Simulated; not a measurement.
Crystal: PbO (Litharge).

```
Pb O
1.0
     3.99000    0.00000    0.00000
     0.00000    3.99000    0.00000
     0.00000    0.00000    5.01000
Pb O
2 2
Direct
  0.50000 0.00000 0.76000
  0.00000 0.50000 0.24000
  0.50000 0.50000 0.00000
  0.00000 0.00000 0.00000
```

Base run:

| Quantity | Value |
| --- | --- |
| Program | unnamed code |
| Functional | HSE03 |
| Potentials or basis | built-in PAW |
| Cutoff | 420 eV |
| Density cutoff | 1680 eV |
| k mesh | 4 × 4 × 3 |
| Occupations | fermi-dirac, width 0.05 eV |
| Spin | no spin polarisation |

Its results: band gap on the k mesh 1.64 eV, indirect (least direct gap 3.00 eV); largest force 0.610 eV/Å.

The run is repeated on the same cell with these changes: functional from HSE03 to HSEsol. What comes out?

Band gap on the k mesh 1.75 eV, indirect (least direct gap 3.14 eV); largest force 0.854 eV/Å.

Caveats: spin-orbit coupling is left out, which as a rule narrows the gap of such compounds by several tenths of an eV; the PAW data sets come from PBE, with cores solved anew for the run's functional, which leaves a small shift of forces and pressure.

Not every run made on this cell is shown here.

Wall times with 4 atoms in the input: HSEsol band structure, 7.3 min; HSE03 band structure, 7.5 min. They ran on 2 threads of Intel Xeon at 2.5 GHz (Skylake/Cascade Lake). This isn't a like-for-like benchmark. The hosts were shared, so the times are rough. The program was a development build.
